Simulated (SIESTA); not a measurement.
Runs of SIESTA 5.4.2 on YZn. The structure is cubic, space group Fm-3m (No. 225). Conventional cell: a = 5.926 Å, b = 5.926 Å, c = 5.926 Å, α = 90.00°, β = 90.00°, γ = 90.00°. Y (site symmetry m-3m) is surrounded by 6 Zn at 2.96 Å. Zn (site symmetry m-3m) has 6 Y at 2.96 Å as nearest neighbours. The cell comes from a database or a generator and needn't be the stable form of this composition.

| potentials or basis | gap on the mesh (eV) | pressure (GPa) | relaxed volume (Å³/atom) |
| --- | --- | --- | --- |
| PseudoDojo 0.4 standard (PBE files), DZDP (energy shift 0.003 Ry; two zetas on semicore shells) | none | 0.0 | 25.61 |
| PseudoDojo 0.4 standard (PBE files), SZP (energy shift 0.003 Ry) | none | 0.0 | 25.58 |
| PseudoDojo 0.4 standard (PBE files), DZP (energy shift 0.003 Ry; two zetas on semicore shells) | none | 0.0 | - |
| PseudoDojo 0.4 standard (PBE files), TZP (energy shift 0.003 Ry; two zetas on semicore shells) | none | 0.0 | 25.81 |
| PseudoDojo 0.4 standard (PBE files), TZDP (energy shift 0.003 Ry; two zetas on semicore shells) | none | 0.0 | (a) |

Alike in all rows: task relaxation of cell and atoms; level PBE; no spin polarisation; cell relaxed; k mesh 6 × 6 × 6; smearing fermi-dirac 0.05 eV; grid cutoff 800 Ry; energy shift 0.003 Ry.

Task: Fill in the values left out.

Result: (a) 25.56.

Caveats: short orbitals over semicore shells can move pressures by several GPa; the valence orbitals were made in a potential fitted to the semicore shell under them, which widens gaps by tenths of an eV or more; the basis of atomic orbitals isn't converged, which shifts pressures, moduli and gaps; the relaxation stopped at its first step, so nothing moved (some runs).

A k mesh can miss the band edges, and the runs leave out spin-orbit coupling on Y.

A gap of «none» marks a metal or a gap under the smearing width.

Run times: 5 timed runs behind this (PBE cell relaxation; inputs of 2 atoms) took 47 s to 3.5 min of wall time each (median 2.4 min), on one thread of Arm Neoverse V2. Launch command of the longest: `siesta YZn.fdf > YZn.out 2>&1`. The hosts were shared with other jobs, which can slow a run.
